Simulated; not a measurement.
# Structure relaxation of BaGe₆

These are results of an electronic-structure code, DFT PBE, scalar-relativistic, plane waves, PAW, not measurements. Cutoff 420 eV, Γ-centred k mesh, Gaussian smearing, no spin polarisation in the final step.

The start is a database structure of BaGe₆, space group Cmcm (No. 63).

```
Ba Ge
1.0
     2.38450   -5.38850    0.00000
     2.38450    5.38850    0.00000
     0.00000    0.00000   12.38500
Ba Ge
2 12
Direct
  0.73040 0.26960 0.75000
  0.26960 0.73040 0.25000
  0.75100 0.24900 0.03570
  0.24900 0.75100 0.53570
  0.24900 0.75100 0.96430
  0.75100 0.24900 0.46430
  0.55400 0.44600 0.14400
  0.44600 0.55400 0.64400
  0.44600 0.55400 0.85600
  0.55400 0.44600 0.35600
  0.97660 0.02340 0.09800
  0.02340 0.97660 0.59800
  0.02340 0.97660 0.90200
  0.97660 0.02340 0.40200
```

Steps on the 10×10×4 mesh (14 atoms). 3 of 5 steps are shown, and the free energy counts from the last. Trial steps that were taken back and renewals of the plane-wave basis can be among the rows.

| step | ΔF (meV/atom) | V (Å³/atom) | P (GPa) | largest force component (eV/Å) |
| --- | --- | --- | --- | --- |
| 1 | 11.9 | 22.73 | 2.70 | 0.465 |
| 2 | 0.3 | 23.80 | 0.06 | 0.052 |
| 5 | 0.0 | 23.79 | 0.00 | 0.005 |

A final relaxation ran on a 10×10×4 mesh. The relaxed crystal, Cmcm (No. 63):

```cif
data_structure
_symmetry_space_group_name_H-M 'Cmcm'
_symmetry_Int_Tables_number 63
_cell_length_a 4.8261
_cell_length_b 10.9262
_cell_length_c 12.6351
_cell_angle_alpha 90.000
_cell_angle_beta 90.000
_cell_angle_gamma 90.000
_cell_volume 666.26
loop_
_atom_site_label
_atom_site_type_symbol
_atom_site_symmetry_multiplicity
_atom_site_Wyckoff_symbol
_atom_site_fract_x
_atom_site_fract_y
_atom_site_fract_z
_atom_site_occupancy
Ba1 Ba 4 c 0.00000 0.27128 0.75000 1
Ge1 Ge 8 f 0.00000 0.24789 0.03750 1
Ge2 Ge 8 f 0.00000 0.44423 0.14728 1
Ge3 Ge 8 f 0.00000 0.02262 0.09985 1
```

```yaml
Volume_per_atom: 23.79 Å³
Density: 5.71 g/cm³
Energy_over_the_elements: -0.18 eV/atom
Gap_on_the_10×10×4_mesh: 0 eV (a metal)
```

Energies over the elements count from the elements' standard structures at the same level, with no empirical corrections.

The final run used a 10×10×4 mesh on its 14-atom cell and 0.10 eV smearing. For metals, differences of a few meV/atom aren't resolved.

Symmetry constrained the relaxation, so the result can be a saddle point.

Cost: 2 runs of about 25 core-minutes in all, on Arm Neoverse V1 (shared hosts).